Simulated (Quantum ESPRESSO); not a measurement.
Runs of Quantum ESPRESSO 7.5 on MnNi3. Symmetry: Pm-3m, No. 221, cubic system. The conventional cell has a = 3.593 Å, b = 3.593 Å, c = 3.593 Å, α = 90.00°, β = 90.00°, γ = 90.00°. Around Ni (site symmetry 4/mmm) lie 8 Ni at 2.54 Å and 4 Mn at 2.54 Å. Around Mn (site symmetry m-3m) lie 12 Ni at 2.54 Å. 

| spin | mixing beta | gap on the mesh (eV) | pressure (GPa) | moment (μB) |
| --- | --- | --- | --- | --- |
| off | 0.5 | none | (a) | - |
| collinear, ferrimagnetic start | 0.3 | none | -14.6 | 4.75 |
| collinear, antiferromagnetic start | 0.3 | none | -14.5 | 4.75 |
| collinear, ferromagnetic start | 0.3 | none | -14.5 | 4.75 |
| collinear, random start | 0.3 | none | -14.5 | 4.75 |

Alike in all rows: task projected density of states; level PBEsol; potentials or basis GBRV 1.5 PBEsol; cell as given; k mesh 3 × 3 × 3; cutoff (eV) 612; smearing fermi-dirac 0.05 eV; the mesh is coarse, so values aren't converged.

Fill in the values left out.

(a) -21.6.

Caveats: all runs use coarse meshes.

A gap of «none» marks a metal or a gap under the smearing width.

Timing: 5 timed runs behind this (inputs of 4 atoms) took 20 to 75 s of wall time each (median 53 s), on 2 MPI ranks of Arm Neoverse V2. The hosts were shared with other jobs.
